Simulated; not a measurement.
**GeS: input, output and frames of a trajectory**

Computed with an electronic-structure code, DFT PBE, scalar-relativistic, plane waves, PAW. The runs took a 420 eV cutoff, a shifted (0.5, 0.5, 0.0 steps) 2×2×1 mesh and Fermi–Dirac smearing (0.078 eV). The mesh is coarse. No spin polarisation.

32 atoms, starting at 1.02 times the perfect crystal's volume (space group Pnma); Langevin thermostat at 900 K (friction 0.02 fs⁻¹), fixed cell; 62 steps of 3 fs. The run is short and not equilibrated.

The calculation finished and met its thresholds.

It took 15 min on 4 threads of Intel(R) Xeon(R) Processor @ 2.50GHz (Skylake/Cascade Lake) (shared host), peak memory 1.7 GiB.

Command:
```bash
dft run input.yaml --threads 4 --pin off --max-ram 9216MiB --backend cpu --events-out ev --progress --plain --runs-dir out
```

Input:
```yaml
crystal:
  lattice:
    - [0.0, -7.3842408409, 4.4798900921]
    - [0.0, 7.3842408409, 4.4798900921]
    - [-10.8519084011, 0.0, 0.0]
  atoms:
    - { symbol: Ge, position: [0.7613423785, 0.3804290255, 0.8906173975] }
    - { symbol: Ge, position: [0.0119407541, 0.1350616249, 0.8585771356] }
    - { symbol: Ge, position: [0.4964099467, 0.6066602436, 0.8678827138] }
    - { symbol: Ge, position: [0.2736472234, 0.88167575, 0.8689530441] }
    - { symbol: Ge, position: [1.0066175055, 0.8733467952, 0.1135682899] }
    - { symbol: Ge, position: [0.2423185312, 0.6106077793, 0.1135475754] }
    - { symbol: Ge, position: [0.743479514, 0.1179025198, 0.1253267719] }
    - { symbol: Ge, position: [0.4912315884, 0.3729258911, 0.1306824471] }
    - { symbol: Ge, position: [0.8651604225, 0.7562895, 0.6297045881] }
    - { symbol: Ge, position: [0.1554580859, 0.5153914991, 0.6262551914] }
    - { symbol: Ge, position: [0.6536936788, 0.0227597565, 0.5992157336] }
    - { symbol: Ge, position: [0.3959880796, 0.250099642, 0.6245808528] }
    - { symbol: Ge, position: [0.8861985836, 0.4933273103, 0.3910466652] }
    - { symbol: Ge, position: [0.1137269704, 0.2365369163, 0.3812111059] }
    - { symbol: Ge, position: [0.6264591186, 0.731283525, 0.3658915574] }
    - { symbol: Ge, position: [0.3628449734, 1.0018987751, 0.3909284978] }
    - { symbol: S, position: [0.9569686237, 0.5647990905, 0.16598948] }
    - { symbol: S, position: [0.1857645256, 0.3065527712, 0.149865811] }
    - { symbol: S, position: [0.7019086267, 0.8220109915, 0.1451168571] }
    - { symbol: S, position: [0.4390467721, 0.0792536732, 0.1469360454] }
    - { symbol: S, position: [0.8065246784, 0.6793787291, 0.8510474438] }
    - { symbol: S, position: [0.0543797783, 0.4192245835, 0.8492266836] }
    - { symbol: S, position: [0.547121745, 0.903565186, 0.825793224] }
    - { symbol: S, position: [0.3021734203, 0.1776286335, 0.8442757614] }
    - { symbol: S, position: [0.5849951753, 0.4346264653, 0.3482675982] }
    - { symbol: S, position: [0.8090243653, 0.1873786749, 0.3508023811] }
    - { symbol: S, position: [0.3347447538, 0.7036615404, 0.3246481533] }
    - { symbol: S, position: [0.070249196, 0.9459017547, 0.3377090274] }
    - { symbol: S, position: [0.178116448, 0.8147653444, 0.6427123307] }
    - { symbol: S, position: [0.4394969028, 0.5649299128, 0.6558754679] }
    - { symbol: S, position: [0.9444717315, 0.0544231361, 0.6388570744] }
    - { symbol: S, position: [0.6994496707, 0.3075945786, 0.6587583506] }
basis:
  ecutwfc: 420
kpoints:
  mp_grid: { grid: [2, 2, 1], shift: [0.5, 0.5, 0.0] }
hamiltonian:
  xc: pbe
scf:
  occupations: { method: fermi_dirac, width: 0.0776 }
  lower_state_search: "off"
  convergence: { dr2_threshold: 1.0e-07 }
output:
  forces: true
  stress: true
md:
  timestep: 3.0
  n_steps: 62
  ensemble: nvt_langevin
  temperature: 900.0
  initial_velocities: maxwell_boltzmann
  seed: 22606
  friction: 0.02
```

Output (its end):
```
...
  E_closure    = -0.000000  (closes the sum)
  Σ components = -83156.032155   (vs F -83156.032155, Δ=0.00e0)
--- Forces (eV/Å), atoms counted from 1 ---
  atom   1  Ge     0.20681766    -0.43625258     0.79236274
  atom   2  Ge     0.65136964    -0.48150371     0.76907986
  atom   3  Ge     0.66531091     0.08472236     0.61423234
  atom   4  Ge     0.38996967    -0.22589976     0.69628473
  atom   5  Ge     0.35740870     0.04791933    -0.14071147
  atom   6  Ge    -0.01450213     0.37505096    -0.16733832
  atom   7  Ge     0.05618534    -0.70512738     0.27133477
  atom   8  Ge    -0.09970088     0.26343449     0.09726251
  atom   9  Ge     0.14341000    -0.18783654    -0.56924151
  atom  10  Ge    -0.49026904     0.41009252    -0.24378661
  atom  11  Ge     0.55827679    -0.06633228    -1.45926050
  atom  12  Ge    -0.36264519     0.60070118     0.10696100
  atom  13  Ge    -0.75583664     0.49813589     0.91300445
  atom  14  Ge     0.03092806    -0.57309720     0.01203849
  atom  15  Ge    -1.31501445    -0.42080403    -0.23704957
  atom  16  Ge    -1.66548368    -0.10976044     0.43646796
  atom  17  S      0.27427843     1.40817866    -0.20797842
  atom  18  S      0.53436683     0.42552540    -0.40270128
  atom  19  S      1.01919730    -0.12782937     0.21932909
  atom  20  S      1.23928285    -0.45688167     0.03521912
  atom  21  S     -0.13650123    -0.28008349     0.13839451
  atom  22  S      0.31053460     0.26849848    -0.44755027
  atom  23  S      0.13640356     0.78717794    -0.29235196
  atom  24  S     -0.32032467    -0.40044033    -0.90136858
  atom  25  S     -0.14009608    -0.59945168     0.31297876
  atom  26  S      0.60100275     0.17417328    -0.85986018
  atom  27  S      0.09622828    -0.39794818    -0.01935535
  atom  28  S     -0.44716469     0.39899702    -0.64721693
  atom  29  S     -0.52085825    -0.02673845    -0.45828186
  atom  30  S      0.11388923    -0.18364492     0.42064252
  atom  31  S     -1.12411513    -0.40916683     1.29247855
  atom  32  S      0.00765104     0.34620046    -0.07400485
  max |Σ_I F_I| component: 1.37e-5 eV/Å
--- Stress (GPa, compression-positive) ---
        1.176986       1.143259      -0.404319
        1.143259       0.622311      -0.067926
       -0.404318      -0.067926       0.479067
  P = ⅓ Tr σ = 0.7595 GPa (7.595 kbar)
--- MD trajectory: 62 steps, t = 0.0 → 186.0 fs ---
  final state: T = 821.3 K   F+E_penalty+E_count = -83156.03215505 eV   E_kin = 3.397198 eV
```

Frames along the run (Å, eV/Å; dE is the potential energy from the first frame):

```xyz
32
Lattice="0.000 -7.384 4.480 0.000 7.384 4.480 -10.852 0.000 0.000" Properties=species:S:1:pos:R:3:forces:R:3 pbc="T T T" time_fs=0.00 dE_eV=0.0000 T_K=872
Ge   -9.665   -2.813    5.115    0.505    0.075   -0.005
Ge   -9.317    0.909    0.659   -0.393   -0.260   -1.028
Ge   -9.418    0.814    4.942   -0.604    0.160    0.176
Ge   -9.430    4.490    5.176    0.203    0.217   -0.594
Ge   -1.232   -0.984    8.422   -0.285   -0.135   -0.237
Ge   -1.232    2.720    3.821    0.000   -0.090    0.082
Ge   -1.360   -4.619    3.859   -0.149    0.249    0.030
Ge   -1.418   -0.874    3.871    0.209   -0.106    0.147
Ge   -6.833   -0.804    7.264    0.053   -0.883   -0.261
Ge   -6.796    2.658    3.005    0.028    0.873   -0.619
Ge   -6.503   -4.659    3.030   -0.260   -0.024   -0.419
Ge   -6.778   -1.077    2.894   -0.253    0.183    0.104
Ge   -4.244   -2.901    6.180    0.556    0.062   -0.060
Ge   -4.137    0.907    1.569    0.542    0.187    0.067
Ge   -3.971    0.774    6.083    0.147    0.436    0.291
Ge   -4.242    4.719    6.114    0.978   -0.516   -0.258
S    -1.801   -2.896    6.817    0.098    0.506    0.018
S    -1.626    0.892    2.206   -0.628    0.085    0.195
S    -1.575    0.887    6.827   -0.298   -0.137    0.003
S    -1.595   -2.657    2.322   -0.541   -0.594    0.017
S    -9.235   -0.939    6.657    0.044   -0.164   -0.007
S    -9.216    2.694    2.122    0.340    0.438    0.871
S    -8.961    2.632    6.499    0.052    0.095    0.716
S    -9.162   -0.920    2.149    0.442   -0.354    0.750
S    -3.779   -1.110    4.568   -0.068    0.406   -0.122
S    -3.807   -4.590    4.464    0.022   -0.285    0.213
S    -3.523    2.724    4.652   -0.619   -0.028    0.140
S    -3.665    6.466    4.552   -0.084   -0.078   -0.146
S    -6.975    4.701    4.448   -0.256   -0.284   -0.275
S    -7.118    0.926    4.500    0.640   -0.891   -0.030
S    -6.933   -6.572    4.475   -0.107    0.452    0.387
S    -7.149   -2.894    4.511   -0.315    0.405   -0.145
32
Lattice="0.000 -7.384 4.480 0.000 7.384 4.480 -10.852 0.000 0.000" Properties=species:S:1:pos:R:3:forces:R:3 pbc="T T T" time_fs=36.00 dE_eV=1.2115 T_K=843
Ge   -9.720   -2.679    5.225    0.714   -0.972   -0.514
Ge   -9.502    0.987    0.624    0.794   -0.374    0.207
Ge   -9.474    0.839    4.960   -0.105    0.159    0.155
Ge   -9.431    4.568    5.305   -0.010    0.054   -0.856
Ge   -1.338   -0.874    8.558   -0.365   -0.145   -0.594
Ge   -1.527    2.842    3.869    1.402   -0.325    0.566
Ge   -1.241   -4.561    3.867   -0.757    0.128   -0.438
Ge   -1.309   -0.956    3.848    0.485   -0.458    0.266
Ge   -7.021   -0.902    7.081    1.343   -0.461    0.187
Ge   -6.762    2.620    3.152    0.861   -0.317   -1.585
Ge   -6.567   -4.843    3.027   -0.092    0.787    0.223
Ge   -6.682   -1.242    3.041   -0.021    0.031    0.323
Ge   -4.108   -2.832    6.206    0.004   -0.247    0.268
Ge   -4.010    0.934    1.570   -0.140   -0.461    0.315
Ge   -3.969    0.919    6.003   -0.410   -0.385    0.696
Ge   -4.240    4.656    5.980    0.483    0.546    0.006
S    -1.678   -2.820    6.811    0.144    0.326    0.006
S    -1.596    0.851    2.383   -0.376    0.372   -0.646
S    -1.717    0.998    6.863    0.647   -0.167    0.118
S    -1.446   -2.753    2.188   -0.564   -0.157    0.470
S    -9.274   -1.032    6.722   -1.159    0.887    0.457
S    -8.980    2.714    2.088   -0.866    0.008    0.476
S    -8.958    2.656    6.557    0.027   -0.320    0.678
S    -9.005   -1.012    2.267   -0.060    0.270    0.232
S    -3.563   -1.140    4.665   -0.366    0.851   -0.670
S    -3.916   -4.656    4.556    0.965    0.450   -0.157
S    -3.744    2.843    4.554   -0.762   -0.409   -0.484
S    -3.711    6.536    4.331   -0.212   -0.387    0.662
S    -6.977    4.565    4.289   -0.445    0.770    0.796
S    -7.123    0.693    4.524    0.107   -0.075    0.396
S    -6.983   -6.618    4.470   -0.781   -0.224   -0.111
S    -6.951   -2.907    4.861   -0.484    0.244   -1.448
32
Lattice="0.000 -7.384 4.480 0.000 7.384 4.480 -10.852 0.000 0.000" Properties=species:S:1:pos:R:3:forces:R:3 pbc="T T T" time_fs=75.00 dE_eV=1.5862 T_K=723
Ge   -9.816   -2.699    5.251    0.464    0.069    0.103
Ge   -9.401    1.196    0.588   -0.429   -0.801    0.190
Ge   -9.552    0.885    4.928    0.168    0.276    0.285
Ge   -9.466    4.679    5.313   -0.492    0.028    0.297
Ge   -1.433   -0.838    8.422   -0.090   -0.014   -0.313
Ge   -1.608    2.803    3.982    0.796   -0.265    0.196
Ge   -1.206   -4.594    3.985   -0.695    0.267   -0.738
Ge   -1.223   -0.960    3.812    0.351   -0.584   -0.009
Ge   -6.980   -1.042    7.089   -0.263   -0.246    0.174
Ge   -6.623    2.576    3.114   -0.183    0.458   -0.745
Ge   -6.675   -4.924    3.224    0.427    0.544   -0.418
Ge   -6.663   -1.356    3.235    0.091    0.657   -1.218
Ge   -3.846   -2.811    6.198   -0.662    0.598   -0.191
Ge   -4.005    1.015    1.761    0.097   -0.254   -0.523
Ge   -4.018    1.071    5.980   -0.103   -1.239    1.035
Ge   -4.291    4.685    5.858    0.243    0.703    0.836
S    -1.575   -2.897    6.760    0.698    0.470    0.406
S    -1.623    0.854    2.374   -0.169    0.598   -0.471
S    -1.678    1.121    6.786    0.140   -0.457    0.257
S    -1.340   -2.830    2.182   -0.710    0.123    0.749
S    -9.426   -0.807    6.690    0.112   -0.354   -0.254
S    -8.947    2.847    2.148   -0.428   -0.218    0.277
S    -8.861    2.679    6.653   -0.504    0.127    0.130
S    -9.012   -0.783    2.320   -0.266   -0.730   -0.089
S    -3.479   -0.958    4.531   -0.594    0.081    0.270
S    -3.756   -4.533    4.579    0.652   -0.570    0.141
S    -3.978    2.817    4.464    0.128    0.132   -1.191
S    -3.824    6.511    4.366   -0.022    0.124    0.420
S    -7.298    4.599    4.314    1.215    0.011   -0.136
S    -7.162    0.690    4.442    0.190    0.137    0.724
S    -7.200   -6.830    4.530    0.512    0.617   -0.061
S    -6.853   -2.890    4.890   -0.673   -0.290   -0.136
32
Lattice="0.000 -7.384 4.480 0.000 7.384 4.480 -10.852 0.000 0.000" Properties=species:S:1:pos:R:3:forces:R:3 pbc="T T T" time_fs=111.00 dE_eV=2.6519 T_K=812
Ge   -9.842   -2.736    5.108    0.606    0.533    0.601
Ge   -9.443    1.322    0.573   -0.360   -1.209   -0.079
Ge   -9.590    0.991    4.846   -0.075    0.381    0.684
Ge   -9.513    4.743    5.226   -0.485   -0.062    0.044
Ge   -1.462   -0.833    8.281    0.390   -0.808    0.458
Ge   -1.610    2.659    4.062    0.037    0.078   -0.848
Ge   -1.321   -4.599    3.930    0.270    0.507    0.313
Ge   -1.084   -1.145    3.714    0.127    1.138    0.046
Ge   -6.965   -1.119    7.225   -0.709    0.346    0.575
Ge   -6.559    2.619    3.095   -0.500    0.890   -0.638
Ge   -6.607   -4.793    3.360   -0.626   -0.080    0.162
Ge   -6.564   -1.283    3.224   -0.722    0.068   -0.212
Ge   -3.675   -2.726    6.077   -0.206   -0.145   -0.164
Ge   -4.057    0.994    1.860   -0.165    0.113   -0.733
Ge   -4.091    0.983    6.088    0.172   -0.087   -0.342
Ge   -4.152    4.784    5.885    0.039   -0.916    0.959
S    -1.346   -2.934    6.633   -0.510    0.387    0.884
S    -1.786    0.949    2.236    0.911   -0.100    0.470
S    -1.727    1.040    6.937   -0.377   -0.084   -1.458
S    -1.472   -2.762    2.183   -0.759   -0.807   -0.327
S    -9.562   -0.564    6.666    0.708   -1.163   -0.406
S    -9.133    2.927    2.172   -0.068   -0.012    0.509
S    -8.980    2.833    6.594    0.118   -0.347    0.300
S    -9.219   -0.772    2.228    0.008   -0.394    0.162
S    -3.476   -0.850    4.497   -0.510    0.002    0.457
S    -3.641   -4.611    4.415   -0.692    0.248    0.964
S    -4.081    2.895    4.225    0.685   -0.261    0.669
S    -3.965    6.527    4.516    0.439    0.823   -0.644
S    -7.248    4.646    4.570    0.934   -0.110   -1.027
S    -7.261    0.771    4.274    0.494   -0.229    0.936
S    -7.215   -6.794    4.781    0.651    1.141   -0.965
S    -7.180   -2.789    5.041    0.174    0.158   -1.352
32
Lattice="0.000 -7.384 4.480 0.000 7.384 4.480 -10.852 0.000 0.000" Properties=species:S:1:pos:R:3:forces:R:3 pbc="T T T" time_fs=150.00 dE_eV=2.9263 T_K=691
Ge   -9.753   -2.584    5.116   -0.570   -0.990   -0.452
Ge   -9.580    1.354    0.564    0.473   -0.792    0.541
Ge   -9.667    1.081    4.713    0.343    0.293    0.776
Ge   -9.654    4.753    5.036    0.650   -0.234    0.553
Ge   -1.380   -0.929    8.265   -0.019    0.080   -0.248
Ge   -1.598    2.570    4.027   -0.180    0.294   -0.724
Ge   -1.468   -4.376    3.760    0.118   -1.439    0.704
Ge   -0.979   -1.043    3.589   -0.016    0.711   -0.236
Ge   -7.021   -1.128    7.427    0.294    0.947   -0.765
Ge   -6.564    2.641    3.053   -0.538    0.394   -0.158
Ge   -6.726   -4.515    3.435    0.030   -0.092   -0.723
Ge   -6.521   -1.311    3.130   -0.767    1.023   -0.304
Ge   -3.707   -2.723    6.032    0.136    0.087    0.305
Ge   -4.071    1.056    1.834   -0.285   -0.540   -0.116
Ge   -4.113    1.082    6.106   -0.167   -0.250   -0.095
Ge   -4.018    4.809    6.006   -0.298   -0.113   -0.117
S    -1.245   -3.018    6.700   -1.590    0.586    0.616
S    -1.768    1.012    2.132    0.890   -0.304    0.567
S    -1.810    1.017    6.767    0.359    0.257   -0.043
S    -1.582   -2.850    2.067   -0.425    0.653   -0.673
S    -9.523   -0.756    6.379    0.053    0.989    1.283
S    -9.308    2.894    2.325    0.629   -0.025   -0.464
S    -9.268    2.908    6.540   -0.051   -0.684   -0.477
S    -9.261   -1.031    2.266   -0.312    0.715   -0.401
S    -3.516   -0.697    4.575   -0.220   -0.794   -0.077
S    -3.952   -4.811    4.524    0.176    1.535   -0.050
S    -4.127    2.968    4.260    0.863   -0.126    0.550
S    -3.854    6.686    4.556    0.305   -0.683   -0.089
S    -7.082    4.746    4.638   -0.623   -0.832    0.019
S    -7.287    0.776    4.316    0.532    0.066    0.156
S    -7.110   -6.587    4.525   -0.833    0.565    0.411
S    -7.401   -2.521    4.884    1.044   -1.298   -0.270
32
Lattice="0.000 -7.384 4.480 0.000 7.384 4.480 -10.852 0.000 0.000" Properties=species:S:1:pos:R:3:forces:R:3 pbc="T T T" time_fs=186.00 dE_eV=2.7973 T_K=821
Ge   -9.743   -2.502    5.054    0.207   -0.436    0.792
Ge   -9.700    1.236    0.643    0.651   -0.482    0.769
Ge   -9.754    1.072    4.698    0.665    0.085    0.614
Ge   -9.564    4.705    4.939    0.390   -0.226    0.696
Ge   -1.355   -1.030    8.230    0.357    0.048   -0.141
Ge   -1.504    2.473    4.091   -0.015    0.375   -0.167
Ge   -1.462   -4.397    3.716    0.056   -0.705    0.271
Ge   -0.861   -0.920    3.535   -0.100    0.263    0.097
Ge   -6.957   -0.936    7.391    0.143   -0.188   -0.569
Ge   -6.690    2.675    3.050   -0.490    0.410   -0.244
Ge   -6.711   -4.398    3.369    0.558   -0.066   -1.459
Ge   -6.626   -1.261    3.097   -0.363    0.601    0.107
Ge   -3.679   -2.545    5.977   -0.756    0.498    0.913
Ge   -4.157    1.076    1.847    0.031   -0.573    0.012
Ge   -4.074    1.141    6.090   -1.315   -0.421   -0.237
Ge   -3.910    4.769    6.037   -1.665   -0.110    0.436
S    -1.490   -3.248    6.808    0.274    1.408   -0.208
S    -1.738    0.899    2.287    0.534    0.426   -0.403
S    -1.896    1.096    6.744    1.019   -0.128    0.219
S    -1.715   -2.675    2.114    1.239   -0.457    0.035
S    -9.422   -0.685    6.518   -0.137   -0.280    0.138
S    -9.268    2.809    2.381    0.311    0.268   -0.448
S    -9.523    2.670    6.449    0.136    0.787   -0.292
S    -9.349   -0.805    2.287   -0.320   -0.400   -0.901
S    -3.643   -0.577    4.394   -0.140   -0.599    0.313
S    -4.092   -4.517    4.739    0.601    0.174   -0.860
S    -3.880    2.973    4.408    0.096   -0.398   -0.019
S    -3.588    6.570    4.664   -0.447    0.399   -0.647
S    -7.113    4.684    4.688   -0.521   -0.027   -0.458
S    -7.259    0.810    4.337    0.114   -0.184    0.421
S    -6.885   -6.436    4.344   -1.124   -0.409    1.292
S    -7.292   -2.743    4.915    0.008    0.346   -0.074
```